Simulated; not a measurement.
Crystal: TaN.

```
Ta N
1.0
     2.93800    0.00000    0.00000
    -1.46900    2.54438    0.00000
     0.00000    0.00000    2.88300
Ta N
1 1
Direct
  0.00000 0.00000 0.50000
  0.66667 0.33333 0.00000
```

Base run:

```yaml
Program: an electronic-structure code
Functional: PBEsol
Potentials_or_basis: all-electron LAPW, scalar-relativistic
Cutoff: 350 eV
Density_cutoff: 1399 eV
Basis_error_allowed: 0.001 eV/atom
k_mesh: 10 × 10 × 9
Occupations: fermi-dirac, width 0.05 eV
Spin: no spin polarisation
```

Its results: band gap on the k mesh none (metal or under the smearing width); pressure -4.8 GPa.

Q: After a change of settings the same cell gave: band gap on the k mesh none (metal or under the smearing width); pressure -1.1 GPa. Which change was it?
A. k mesh from 10 × 10 × 9 to 6 × 6 × 5; occupations from fermi-dirac, width 0.05 eV to fermi-dirac, width 0.03 eV
B. hubbard terms from none to Ta d U = 4 eV
C. functional from PBEsol to LDA; occupations from fermi-dirac, width 0.05 eV to gaussian, width 0.02 eV
D. potentials or basis from all-electron LAPW, scalar-relativistic to all-electron PAW datasets made for the crystal

A: B.

Caveats: U is the effective U less J, on atomic orbitals that reach past the spheres (some runs); U without spin polarisation on a metal has little footing (some runs).

Not every run made on this cell is shown here.

Run times: 12 timed runs behind this (inputs of 2 atoms) took 7.4 to 48 s of wall time each (median 29 s), on one thread of various AMD EPYC and Arm Neoverse processors. Of these: PBEsol single point (3 runs), 7.4 to 31 s each; LDA band structure, 27 s; PBEsol band structure, 27 s; LDA single point, 30 s. This isn't a like-for-like benchmark. The hosts were shared with other jobs. The program was a development build.
